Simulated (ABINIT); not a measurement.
K2S:

```xyz
3
Lattice="0.0000 3.7069 3.7069 3.7069 0.0000 3.7069 3.7069 3.7069 0.0000" Properties=species:S:1:pos:R:3 pbc="T T T"
K     1.8535    1.8535    1.8535
K     5.5604    5.5604    5.5604
S     0.0000    0.0000    0.0000
```

The cell is a database's computed one.

Program: ABINIT 10.8.3 (patched build). Alike in all runs: task band structure; no spin polarisation; cell as given; k mesh 6 × 6 × 6; smearing fermi-dirac 0.05 eV.

Problem. Order these runs on this cell by their band gap on the k mesh, lowest first.
A. level LDA; potentials or basis JTH PAW LDA v2.0; cutoff (eV) 544; fine-grid cutoff 1088.46 eV
B. level PBEsol; potentials or basis PseudoDojo NC SR PBEsol v0.4.1 standard; cutoff (eV) 1007
C. level r2SCAN; potentials or basis JTH PAW PBE v2.0; cutoff (eV) 653; fine-grid cutoff 1251.72 eV

Solution. A (2.09 eV), B (2.27 eV), C (2.75 eV).

Time and hardware: 3 timed runs behind this (inputs of 3 atoms) needed 38 s to 2.9 min of wall time each, on 4 MPI ranks of Arm Neoverse V2. The hosts were shared, so the times are rough.
